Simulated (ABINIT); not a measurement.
# B2W (P6/mmm) in ABINIT: further runs

The runs below take B2W through single point, with PBE.

Program: ABINIT 10.8.3 (patched build). These are calculated values, not measurements. Logs are shortened: lines on timing, memory, paths and dates and some standing lists are left out, and cuts for length are marked. The log counts tension as positive stress, the text compression.

### 1 The structure

Symmetry: P6/mmm, No. 191, hexagonal system. The conventional cell has a = 3.020 Å, b = 3.020 Å, c = 3.050 Å, α = 90.00°, β = 90.00°, γ = 120.00°. W (site symmetry 6/mmm) has 12 B at 2.32 Å as nearest neighbours. Around B (site symmetry -6m2) lie 3 B at 1.74 Å.

### 2 Single point, PBE

File run.abi:

```
# Pseudopotentials
pp_dirpath "./"
pseudos "W.upf, B.upf"

# Structure
acell 3*1.0
rprim
     5.7069728964     0.0000000000     0.0000000000
    -2.8534864482     4.9423835069     0.0000000000
     0.0000000000     0.0000000000     5.7636646801
ntypat 2
znucl 74 5
natom 3
typat 1 2 2
xcart
     0.0000000000     0.0000000000     0.0000000000
     2.8534864485     1.6474611688     2.8818323401
    -0.0000000003     3.2949223381     2.8818323401

# Plane-wave basis
ecut 30.0

# k points
kptopt 1
ngkpt 8 8 7
nshiftk 1
shiftk 0.0 0.0 0.0

# Exchange and correlation
ixc 11

# Bands and occupations
nband 14
occopt 3
tsmear 0.05 eV

# SCF cycle
nstep 100
tolvrs 1.0e-10

# Output
iomode 3
prtwf 0
prteig 0
prtebands 0
enunit 2
prtden 1
prtvha 1
prtvclmb 1
prtpot 1
prtelf 1
```

Potentials or basis: PseudoDojo NC SR PBE v0.4.1 standard.

Started as:

```bash
> abinit run.abi > log 2>&1
```

run.abo:

```text
.Version 10.8.3 of ABINIT
 Symmetries : space group P6/m m m (#191); Bravais hP (primitive hexag.)
================================================================================
 Values of the parameters that define the memory need of the present run
     intxc =       0    ionmov =       0      iscf =       7    lmnmax =       8
     lnmax =       8     mgfft =      30  mpssoang =       4    mqgrid =    3001
     natom =       3  nloc_mem =       1    nspden =       1   nspinor =       1
    nsppol =       1      nsym =      24    n1xccc =    2501    ntypat =       2
    occopt =       3   xclevel =       2
       mpw =        1288          nfft =       27000          nkpt =          40
================================================================================
================================================================================

--------------------------------------------------------------------------------
------------- Echo of variables that govern the present computation ------------
--------------------------------------------------------------------------------
 -outvars: echo values of preprocessed input variables --------
            acell      1.0000000000E+00  1.0000000000E+00  1.0000000000E+00 Bohr
              amu      1.83850000E+02  1.08110000E+01
             ecut      3.00000000E+01 Hartree
           enunit           2
              ixc          11
         kptrlatt        8    0    0      0    8    0      0    0    7
          kptrlen      4.03456528E+01
            natom           3
            nband          14
            ngfft          30      30      30
             nkpt          40
            nstep         100
             nsym          24
           ntypat           2
           occopt           3
        prtebands           0
           prteig           0
           prtelf           1
           prtpot           1
         prtvclmb           1
           prtvha           1
            prtwf           0
            rprim      5.7069728964E+00  0.0000000000E+00  0.0000000000E+00
                      -2.8534864482E+00  4.9423835069E+00  0.0000000000E+00
                       0.0000000000E+00  0.0000000000E+00  5.7636646801E+00
          spgroup         191
           tolvrs      1.00000000E-10
           tsmear      1.83746611E-03 Hartree
            typat      1  2  2
           xangst      0.0000000000E+00  0.0000000000E+00  0.0000000000E+00
                       1.5099999990E+00  8.7179890587E-01  1.5249999990E+00
                       4.4704980428E-16  1.7435978117E+00  1.5249999990E+00
            xcart      0.0000000000E+00  0.0000000000E+00  0.0000000000E+00
                       2.8534864482E+00  1.6474611690E+00  2.8818323400E+00
                       8.4480169473E-16  3.2949223379E+00  2.8818323400E+00
             xred      0.0000000000E+00  0.0000000000E+00  0.0000000000E+00
                       6.6666666667E-01  3.3333333333E-01  5.0000000000E-01
                       3.3333333333E-01  6.6666666667E-01  5.0000000000E-01
            znucl       74.00000    5.00000

================================================================================

 chkinp: Checking input parameters for consistency.

================================================================================
== DATASET  1 ==================================================================

--- !DatasetInfo
iteration_state: {dtset: 1, }
dimensions: {natom: 3, nkpt: 40, mband: 14, nsppol: 1, nspinor: 1, nspden: 1, mpw: 1288, }
cutoff_energies: {ecut:  30.0, pawecutdg:  -1.0, }
electrons: {nelect:   2.00000000E+01, charge:   0.00000000E+00, occopt:   3.00000000E+00, tsmear:   1.83746611E-03, }
meta: {optdriver: 0, ionmov: 0, optcell: 0, iscf: 7, paral_kgb: 0, }
...

 Exchange-correlation functional for the present dataset will be:
  GGA: Perdew-Burke-Ernzerhof functional - ixc=11
  J.P.Perdew, K.Burke, M.Ernzerhof, PRL 77, 3865 (1996)

 Real(R)+Recip(G) space primitive vectors, cartesian coordinates (Bohr,Bohr^-1):
 R(1)=  5.7069729  0.0000000  0.0000000  G(1)=  0.1752242  0.1011658  0.0000000
 R(2)= -2.8534864  4.9423835  0.0000000  G(2)=  0.0000000  0.2023315  0.0000000
 R(3)=  0.0000000  0.0000000  5.7636647  G(3)=  0.0000000  0.0000000  0.1735007
 Unit cell volume ucvol=  1.6257021E+02 bohr^3
 Angles (23,13,12)=  9.00000000E+01  9.00000000E+01  1.20000000E+02 degrees

 getcut: wavevector=  0.0000  0.0000  0.0000  ngfft=  30  30  30
         ecut(hartree)=     30.000   => boxcut(ratio)=   2.11104

--- Pseudopotential description ------------------------------------------------
- pspini: atom type   1  psp file is ./W.upf
12 -101130 3 -1 1396                          pspcod,pspxc,lmax,lloc,mmax
     nproj     2     2     2     2

- pspini: atom type   2  psp file is ./B.upf
12 -101130 1 -1 1534                          pspcod,pspxc,lmax,lloc,mmax
     nproj     2     2     0     0

   3.69685748E+02                                ecore*ucvol(ha*bohr**3)
--------------------------------------------------------------------------------

================================================================================

--- !BeginCycle
iteration_state: {dtset: 1, }
solver: {iscf: 7, nstep: 100, nline: 4, wfoptalg: 0, }
tolerances: {tolvrs: 1.00E-10, }
...

     iter   Etot(hartree)      deltaE(h)  residm     vres2
 ETOT  1  -81.570906493880    -8.157E+01 9.892E-02 5.413E+02
 ETOT  2  -81.583520817926    -1.261E-02 7.281E-02 5.573E+02
 ETOT  3  -81.729190444335    -1.457E-01 1.092E-02 4.870E-01
 ETOT  4  -81.729394954250    -2.045E-04 6.162E-03 3.999E-02
 ETOT  5  -81.729405353363    -1.040E-05 1.753E-03 1.679E-03
 ETOT  6  -81.729405767983    -4.146E-07 2.191E-03 7.113E-05
 ETOT  7  -81.729405787431    -1.945E-08 1.394E-03 3.202E-07
 ETOT  8  -81.729405787523    -9.271E-11 1.106E-03 7.870E-09
 ETOT  9  -81.729405787526    -2.601E-12 7.050E-04 1.522E-12

 At SCF step    9       vres2   =  1.52E-12 < tolvrs=  1.00E-10 =>converged.

 Compute ELF
--------------------------------------------------------------------------------

 Compute kinetic energy density

 Compute gradient of the electron density
 Electron Localization Function (ELF) [min:0;max:1]
)     Maximum=    8.1982E-01  at reduced coord.    0.8000    0.9333    0.0000
)     Minimum=    9.3981E-07  at reduced coord.    0.6667    0.3333    0.5000
   Integrated=    7.0694E+01

--------------------------------------------------------------------------------
 End of ELF section

 Cartesian components of stress tensor (hartree/bohr^3)
  sigma(1 1)= -1.04980304E-03  sigma(3 2)=  0.00000000E+00
  sigma(2 2)= -1.04980304E-03  sigma(3 1)=  0.00000000E+00
  sigma(3 3)= -1.65967088E-03  sigma(2 1)=  0.00000000E+00

--- !ResultsGS
iteration_state: {dtset: 1, }
comment   : Summary of ground state results
lattice_vectors:
- [  5.7069729,   0.0000000,   0.0000000, ]
- [ -2.8534864,   4.9423835,   0.0000000, ]
- [  0.0000000,   0.0000000,   5.7636647, ]
lattice_lengths: [   5.70697,    5.70697,    5.76366, ]
lattice_angles: [ 90.000,  90.000, 120.000, ] # degrees, (23, 13, 12)
lattice_volume:   1.6257021E+02
convergence: {deltae: -2.601E-12, res2:  1.522E-12, residm:  7.050E-04, diffor: null, }
etotal    :  -8.17294058E+01
entropy   :   0.00000000E+00
fermie    :   7.30233540E-01
cartesian_stress_tensor: # hartree/bohr^3
- [ -1.04980304E-03,   0.00000000E+00,   0.00000000E+00, ]
- [  0.00000000E+00,  -1.04980304E-03,   0.00000000E+00, ]
- [  0.00000000E+00,   0.00000000E+00,  -1.65967088E-03, ]
pressure_GPa:   3.6867E+01
xred      :
- [  0.0000E+00,   0.0000E+00,   0.0000E+00,  W]
- [  6.6667E-01,   3.3333E-01,   5.0000E-01,  B]
- [  3.3333E-01,   6.6667E-01,   5.0000E-01,  B]
cartesian_forces: # hartree/bohr
- [ -0.00000000E+00,  -0.00000000E+00,  -0.00000000E+00, ]
- [ -4.71816718E-29,  -5.44807019E-29,  -0.00000000E+00, ]
- [  4.71816718E-29,   5.44807019E-29,  -0.00000000E+00, ]
force_length_stats: {min:   0.00000000E+00, max:   7.20711942E-29, mean:   4.80474628E-29, }
...

 Integrated electronic density in atomic spheres:
 ------------------------------------------------
 Atom  Sphere_radius  Integrated_density
    1        2.00000         10.32170078
    2        2.00000          3.04647726
    3        2.00000          3.04647726
================================================================================

 ----iterations are completed or convergence reached----

 Mean square residual over all n,k,spin=   61.039E-07; max=  70.500E-05
 reduced coordinates (array xred) for    3 atoms
       0.000000000000      0.000000000000      0.000000000000
       0.666666666667      0.333333333333      0.500000000000
       0.333333333333      0.666666666667      0.500000000000
 rms dE/dt=  1.4191E-28; max dE/dt=  2.6926E-28; dE/dt below (all hartree)
    1       0.000000000000      0.000000000000      0.000000000000
    2       0.000000000000      0.000000000000      0.000000000000
    3      -0.000000000000     -0.000000000000      0.000000000000

 cartesian coordinates (angstrom) at end:
    1      0.00000000000000     0.00000000000000     0.00000000000000
    2      1.50999999898358     0.87179890587334     1.52499999896315
    3      0.00000000000000     1.74359781174668     1.52499999896315

 cartesian forces (hartree/bohr) at end:
    1     -0.00000000000000    -0.00000000000000    -0.00000000000000
    2     -0.00000000000000    -0.00000000000000    -0.00000000000000
    3      0.00000000000000     0.00000000000000    -0.00000000000000
 frms,max,avg= 3.3974687E-29 5.4480702E-29   0.000E+00  0.000E+00  0.000E+00 h/b

 cartesian forces (eV/Angstrom) at end:
    1     -0.00000000000000    -0.00000000000000    -0.00000000000000
    2     -0.00000000000000    -0.00000000000000    -0.00000000000000
    3      0.00000000000000     0.00000000000000    -0.00000000000000
 frms,max,avg= 1.7470486E-27 2.8015103E-27   0.000E+00  0.000E+00  0.000E+00 e/A
 length scales=  1.000000000000  1.000000000000  1.000000000000 bohr
              =  0.529177210544  0.529177210544  0.529177210544 angstroms
 Fermi (or HOMO) energy (hartree) =   0.73023   Average Vxc (hartree)=  -0.52746
 Eigenvalues (hartree) for nkpt=  40  k points:
 kpt#   1, nband= 14, wtk=  0.00223, kpt=  0.0000  0.0000  0.0000 (reduced coord)
  -2.03786   -0.72672   -0.71774   -0.71774    0.10827    0.49408    0.49408    0.49846
   0.58732    0.74022    0.74022    0.84874    0.84959    0.86062
      occupation numbers for kpt#   1
   2.00000    2.00000    2.00000    2.00000    2.00000    2.00000    2.00000    2.00000
   2.00000    0.00870    0.00870    0.00000    0.00000    0.00000
 prteigrs : prtvol=0 or 1, do not print more k-points.

 Fermi (or HOMO) energy (eV) =  19.87067   Average Vxc (eV)= -14.35284
 Eigenvalues (   eV  ) for nkpt=  40  k points:
 kpt#   1, nband= 14, wtk=  0.00223, kpt=  0.0000  0.0000  0.0000 (reduced coord)
 -55.45299  -19.77496  -19.53083  -19.53083    2.94618   13.44458   13.44458   13.56369
  15.98182   20.14233   20.14233   23.09528   23.11851   23.41871
 prteigrs : prtvol=0 or 1, do not print more k-points.

--- !EnergyTerms
iteration_state     : {dtset: 1, }
comment             : Components of total free energy in Hartree
kinetic             :  2.50955410747315E+01
hartree             :  8.87313873086074E+00
xc                  : -1.92678373537289E+01
Ewald energy        : -6.75712850616652E+01
psp_core            :  2.27400675500167E+00
local_psp           : -4.37265019493095E+01
non_local_psp       :  1.25939789183764E+01
internal            : -8.17289588857332E+01
'-kT*entropy'       : -4.46901792856773E-04
total_energy        : -8.17294057875261E+01
total_energy_eV     : -2.22397042853889E+03
band_energy         : -2.92156141935884E+00
...

 Cartesian components of stress tensor (hartree/bohr^3)
  sigma(1 1)= -1.04980304E-03  sigma(3 2)=  0.00000000E+00
  sigma(2 2)= -1.04980304E-03  sigma(3 1)=  0.00000000E+00
  sigma(3 3)= -1.65967088E-03  sigma(2 1)=  0.00000000E+00

-Cartesian components of stress tensor (GPa)         [Pressure=  3.6867E+01 GPa]
- sigma(1 1)= -3.08862719E+01  sigma(3 2)=  0.00000000E+00
- sigma(2 2)= -3.08862719E+01  sigma(3 1)=  0.00000000E+00
- sigma(3 3)= -4.88292030E+01  sigma(2 1)=  0.00000000E+00

== END DATASET(S) ==============================================================
================================================================================

 -outvars: echo values of variables after computation  --------
            acell      1.0000000000E+00  1.0000000000E+00  1.0000000000E+00 Bohr
           etotal     -8.1729405788E+01
            fcart     -0.0000000000E+00 -0.0000000000E+00 -0.0000000000E+00
                      -4.7181671826E-29 -5.4480701860E-29 -0.0000000000E+00
                       4.7181671826E-29  5.4480701860E-29 -0.0000000000E+00
            rprim      5.7069728964E+00  0.0000000000E+00  0.0000000000E+00
                      -2.8534864482E+00  4.9423835069E+00  0.0000000000E+00
                       0.0000000000E+00  0.0000000000E+00  5.7636646801E+00
           strten     -1.0498030429E-03 -1.0498030425E-03 -1.6596708755E-03
                       0.0000000000E+00  0.0000000000E+00  0.0000000000E+00
           xangst      0.0000000000E+00  0.0000000000E+00  0.0000000000E+00
                       1.5099999990E+00  8.7179890587E-01  1.5249999990E+00
                       4.4704980428E-16  1.7435978117E+00  1.5249999990E+00
             xred      0.0000000000E+00  0.0000000000E+00  0.0000000000E+00
                       6.6666666667E-01  3.3333333333E-01  5.0000000000E-01
                       3.3333333333E-01  6.6666666667E-01  5.0000000000E-01
 Calculation completed.
```

Wall time 17 s (1 thread of Arm Neoverse V2, shared host); peak memory 0.07 GiB.

What came out:

* Free energy: -2223.9704 eV
* Pressure: 36.9 GPa
* Band gap on the k mesh: none (metal or under the smearing width)
* Valence electrons inside the program's atomic spheres: W 10.32; B 3.05

Caveat: the pressure on the cell as given is tens of GPa. The run has no spin-orbit coupling, so splittings on W are missing.

### 3 Single point, PBE

File run.abi:

```
# Pseudopotentials
pp_dirpath "./"
pseudos "W.GGA_PBE-JTH.xml, B.GGA_PBE-JTH.xml"

# Structure
acell 5.7069728964 5.7069728963 5.7636646801
rprim
     1.0000000000     0.0000000000     0.0000000000
    -0.5000000000     0.8660254038     0.0000000000
     0.0000000000     0.0000000000     1.0000000000
ntypat 2
znucl 74 5
natom 3
typat 1 2 2
xred
     0.0000000000     0.0000000000     0.0000000000
     0.6666666667     0.3333333333     0.5000000000
     0.3333333333     0.6666666667     0.5000000000

# Plane-wave basis
ecut 435.382180 eV
pawecutdg 32.0
pawxcdev 0

# k points
kptopt 1
ngkpt 8 8 7
nshiftk 1
shiftk 0.0 0.0 0.0

# Exchange and correlation
ixc 11

# Bands and occupations
nband 14
occopt 3
tsmear 0.05 eV

# SCF cycle
nstep 100
tolvrs 1.0e-9

# Output
iomode 3
prtwf 0
prtden 0
prteig 0
prtebands 0
enunit 1
```

Potentials or basis: JTH PAW PBE v2.0.

Started as:

```bash
> mpirun --bind-to none -np 4 abinit run.abi > log 2>&1
```

run.abo:

```text
.Version 10.8.3 of ABINIT
 Symmetries : space group P6/m m m (#191); Bravais hP (primitive hexag.)
================================================================================
 Values of the parameters that define the memory need of the present run
     intxc =       0    ionmov =       0      iscf =      17    lmnmax =      18
     lnmax =       6     mgfft =      24  mpssoang =       3    mqgrid =    3001
     natom =       3  nloc_mem =       2    nspden =       1   nspinor =       1
    nsppol =       1      nsym =      24    n1xccc =       1    ntypat =       2
    occopt =       3   xclevel =       2
       mpw =         502          nfft =       13824          nkpt =          40
Pmy_natom=         1
 PAW method is used; the additional fine FFT grid is defined by:
   mgfftf=        30    nfftf =     27000
================================================================================
================================================================================

[... 258 lines left out ...]
- sigma(3 3)= -4.95949084E+01  sigma(2 1)= -1.21701469E-08

== END DATASET(S) ==============================================================
================================================================================

 -outvars: echo values of variables after computation  --------
            acell      5.7069728964E+00  5.7069728963E+00  5.7636646801E+00 Bohr
           etotal     -7.4750904864E+01
            fcart     -6.1434468523E-32  5.3203810409E-31 -0.0000000000E+00
                       1.2286893705E-31 -2.9794133829E-30 -0.0000000000E+00
                      -6.1434468523E-32  2.4473752788E-30 -0.0000000000E+00
            rprim      1.0000000000E+00  0.0000000000E+00  0.0000000000E+00
                      -5.0000000000E-01  8.6602540380E-01  0.0000000000E+00
                       0.0000000000E+00  0.0000000000E+00  1.0000000000E+00
           strten     -1.0821362398E-03 -1.0821362399E-03 -1.6856966751E-03
                       0.0000000000E+00  0.0000000000E+00 -4.1365488580E-13
           xangst      0.0000000000E+00  0.0000000000E+00  0.0000000000E+00
                       1.5099999990E+00  8.7179890589E-01  1.5249999990E+00
                       1.7639370789E-11  1.7435978118E+00  1.5249999990E+00
             xred      0.0000000000E+00  0.0000000000E+00  0.0000000000E+00
                       6.6666666667E-01  3.3333333333E-01  5.0000000000E-01
                       3.3333333333E-01  6.6666666667E-01  5.0000000000E-01
 Calculation completed.
```

Wall time 11 s (4 MPI ranks of Intel Xeon at 2.50GHz (Skylake/Cascade Lake), shared host); peak memory 0.36 GiB.

Results:

| Property | Result |
| --- | --- |
| Free energy | -2034.0757 eV |
| Pressure | 37.8 GPa |
| Band gap on the k mesh | none (metal or under the smearing width) |

Caveat: the pressure on the cell as given is tens of GPa; the atomic spheres overlap. Spin-orbit coupling is left out, which matters for the levels of W.
